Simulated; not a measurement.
# NbSi7O16: frames of a relaxation, Nb_Si, charge +1, atoms relaxed at the host's cell

All numbers are calculated (PBEsol, no spin polarisation, no spin-orbit coupling; PAW set soft_2, 420 eV, k-mesh 2×2×2 shifted by half a step), not measured.

Positions in Å and forces in eV/Å; free energies count from the last frame, uniform background for the charge.

```
24
Lattice="-4.982 -4.982 0.000 -4.982 4.982 0.000 0.000 0.000 -7.335" Properties=species:S:1:pos:R:3:forces:R:3 pbc="T T T" step=1 dE=0.677eV
Nb   -2.491   -2.491   -3.668    0.000    0.000    0.000
Si   -4.982    0.000   -0.200    0.000    0.000   -0.072
Si   -7.473   -2.491   -3.668    0.000    0.000    0.000
Si   -9.964    0.000    0.200    0.000    0.000    0.072
Si   -2.341    0.026   -1.732   -0.667    1.581    1.053
Si   -4.956    2.341   -5.604    1.581    0.667   -1.053
Si   -7.623   -0.026   -1.732    0.667   -1.581    1.053
Si   -5.007   -2.341   -5.604   -1.581   -0.667   -1.053
O    -1.649   -1.224   -2.507   -0.639   -2.062   -2.131
O    -4.412    1.259   -6.681   -0.260    0.039    0.306
O    -7.195   -1.205   -2.742   -0.100    0.423    0.024
O    -4.452   -3.724   -6.257    0.204    0.342    0.290
O    -1.259    0.570   -0.655   -0.039   -0.260   -0.306
O    -3.777    2.769   -4.593   -0.423   -0.100   -0.024
O    -6.239    0.530   -1.078   -0.342    0.204   -0.290
O    -3.757   -1.649   -4.828    2.062   -0.639    2.131
O    -3.724   -0.530   -1.078    0.342   -0.204   -0.290
O    -6.206    1.649   -4.828   -2.062    0.639    2.131
O    -8.705   -0.570   -0.655    0.039    0.260   -0.306
O    -6.186   -2.769   -4.593    0.423    0.100   -0.024
O    -2.769    1.205   -2.742    0.100   -0.423    0.024
O    -5.511    3.724   -6.257   -0.204   -0.342    0.290
O    -8.314    1.224   -2.507    0.639    2.062   -2.131
O    -5.552   -1.259   -6.681    0.260   -0.039    0.306
```

```
24
Lattice="-4.982 -4.982 0.000 -4.982 4.982 0.000 0.000 0.000 -7.335" Properties=species:S:1:pos:R:3:forces:R:3 pbc="T T T" step=2 dE=0.204eV
Nb   -2.491   -2.491   -3.668    0.000    0.000    0.000
Si   -4.982    0.000   -0.186    0.000    0.000   -0.139
Si   -7.473   -2.491   -3.668    0.000    0.000    0.000
Si   -9.964    0.000    0.186    0.000    0.000    0.139
Si   -2.357    0.028   -1.741   -0.352    1.034    0.748
Si   -4.954    2.357   -5.595    1.034    0.352   -0.748
Si   -7.607   -0.028   -1.741    0.352   -1.034    0.748
Si   -5.010   -2.357   -5.595   -1.034   -0.352   -0.748
O    -1.696   -1.230   -2.567   -0.116   -0.509   -0.684
O    -4.421    1.259   -6.660   -0.283   -0.008    0.276
O    -7.180   -1.207   -2.744   -0.044    0.281   -0.026
O    -4.451   -3.730   -6.260    0.156    0.248    0.144
O    -1.259    0.561   -0.676    0.008   -0.283   -0.276
O    -3.775    2.783   -4.591   -0.281   -0.044    0.026
O    -6.234    0.530   -1.075   -0.248    0.156   -0.144
O    -3.752   -1.696   -4.769    0.509   -0.116    0.684
O    -3.730   -0.530   -1.075    0.248   -0.156   -0.144
O    -6.212    1.696   -4.769   -0.509    0.116    0.684
O    -8.704   -0.561   -0.676   -0.008    0.283   -0.276
O    -6.189   -2.783   -4.591    0.281    0.044    0.026
O    -2.783    1.207   -2.744    0.044   -0.281   -0.026
O    -5.512    3.730   -6.260   -0.156   -0.248    0.144
O    -8.267    1.230   -2.567    0.116    0.509   -0.684
O    -5.543   -1.259   -6.660    0.283    0.008    0.276
```

```
24
Lattice="-4.982 -4.982 0.000 -4.982 4.982 0.000 0.000 0.000 -7.335" Properties=species:S:1:pos:R:3:forces:R:3 pbc="T T T" step=6 dE=0.000eV
Nb   -2.491   -2.491   -3.668    0.000    0.000    0.000
Si   -4.982    0.000   -0.114    0.000    0.000   -0.003
Si   -7.473   -2.491   -3.668    0.000    0.000    0.000
Si   -9.964    0.000    0.114    0.000    0.000    0.003
Si   -2.432    0.098   -1.731   -0.015    0.005    0.001
Si   -4.884    2.432   -5.604    0.005    0.015   -0.001
Si   -7.531   -0.098   -1.731    0.015   -0.005    0.001
Si   -5.080   -2.432   -5.604   -0.005   -0.015   -0.001
O    -1.804   -1.138   -2.639    0.003   -0.002    0.001
O    -4.404    1.243   -6.577    0.011   -0.001   -0.002
O    -7.029   -1.252   -2.730   -0.003   -0.004    0.006
O    -4.445   -3.728   -6.337   -0.006    0.002    0.000
O    -1.243    0.578   -0.759    0.001    0.011    0.002
O    -3.729    2.934   -4.606    0.004   -0.003   -0.006
O    -6.235    0.537   -0.998   -0.002   -0.006    0.000
O    -3.844   -1.804   -4.697    0.002    0.003   -0.001
O    -3.728   -0.537   -0.998    0.002    0.006    0.000
O    -6.120    1.804   -4.697   -0.002   -0.003   -0.001
O    -8.721   -0.578   -0.759   -0.001   -0.011    0.002
O    -6.234   -2.934   -4.606   -0.004    0.003   -0.006
O    -2.934    1.252   -2.730    0.003    0.004    0.006
O    -5.519    3.728   -6.337    0.006   -0.002    0.000
O    -8.160    1.138   -2.639   -0.003    0.002    0.001
O    -5.559   -1.243   -6.577   -0.011    0.001   -0.002
```

Timing: 5 timed runs behind this took 1 to 26 s of wall time each (median 6.2 s), on 8 threads of Arm Neoverse V2. Of these: PBEsol single point (24 atoms), 1 s; PBEsol relaxation (24 atoms), 6.2 s; PBEsol cell relaxation (6 atoms), 6.7 s; PBEsol phonon run, 26 s. Launch command: `dft run input.yaml --threads 8 --pin off --max-ram 16384MiB --backend cpu --events-out ev --progress --plain --runs-dir out`. The times give a sense of scale, and aren't a controlled comparison. The machines were shared, so the times are rough. The program was a development build.
